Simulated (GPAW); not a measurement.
Set up this calculation in GPAW 26.7.0, as an ASE script.

- Task: equation of state
- Functional: optPBE-vdW
- Potentials or basis: GPAW PAW data sets (gpaw-data 1.2.1)
- Cutoff: 600 eV
- Basis: pw
- k mesh: 7 × 7 × 7
- Occupations: fermi-dirac, width 0.05 eV
- Spin: no spin polarisation
- Maxiter: 150
- Eos scales: [0.94, 0.96, 0.98, 1.0, 1.02, 1.04, 1.06]

ZnSe (Stilleite):

```
CELL_PARAMETERS angstrom
0.00000 2.83380 2.83380
2.83380 0.00000 2.83380
2.83380 2.83380 0.00000
ATOMIC_POSITIONS crystal
Se 0.25000 0.25000 0.25000
Zn 0.00000 0.00000 0.00000
```

These files were run (other wordings do the same):

run.py

```python
from ase.eos import EquationOfState
from ase.io import Trajectory
from ase.spacegroup import crystal
from ase.units import GPa
from gpaw import GPAW, PW

# Se 4c
# Zn 4a
atoms = crystal(['Se', 'Zn'],
                basis=[[0.25, 0.25, 0.25],
                       [0.0, 0.0, 0.0]],
                spacegroup=216, setting=1,  # F-43m
                cellpar=[5.6676, 5.6676, 5.6676, 90.0, 90.0, 90.0],
                primitive_cell=True)

traj = Trajectory('eos.traj', 'w')
volumes, energies = [], []
for x in [0.94, 0.96, 0.98, 1.0, 1.02, 1.04, 1.06]:
    a = atoms.copy()
    a.set_cell(atoms.cell * x**(1 / 3), scale_atoms=True)
    calc = GPAW(mode=PW(600),
                xc={'name': 'optPBE-vdW', 'backend': 'libvdwxc'},
                kpts={'size': (7, 7, 7), 'gamma': True},
                occupations={'name': 'fermi-dirac', 'width': 0.05},
                nbands=18,
                convergence={'density': 1e-05, 'energy': 1e-05},
                maxiter=150,
                txt=f'eos-{x:.2f}.txt')
    a.calc = calc
    energies.append(a.get_potential_energy(force_consistent=True))
    volumes.append(a.get_volume())
    calc.write(f'eos-{x:.2f}.gpw')
    traj.write(a)
    print(f'{x:.2f} {volumes[-1]:10.4f} A^3 {energies[-1]:14.6f} eV', flush=True)

v0, e0, B = EquationOfState(volumes, energies, eos='birchmurnaghan').fit()
print(f'V0 = {v0:.4f} A^3, E0 = {e0:.6f} eV, B0 = {B / GPa:.2f} GPa')
```

Potentials or basis: GPAW PAW data sets (gpaw-data 1.2.1), pw.

The run is started by

```sh
$ OMP_NUM_THREADS=1 python run.py
```

It gave:

```
Equilibrium volume : 24.33 Å³/atom (rough: see the caveat)
Bulk modulus       : 51 GPa (rough)
```

Caveat: the minimum lies near or beyond the end of the volumes run; the PAW data sets were made with another functional, which shifts forces and pressure a little.

It took 91 s on 1 thread of Arm Neoverse V1 (shared host), peak memory 0.29 GiB.
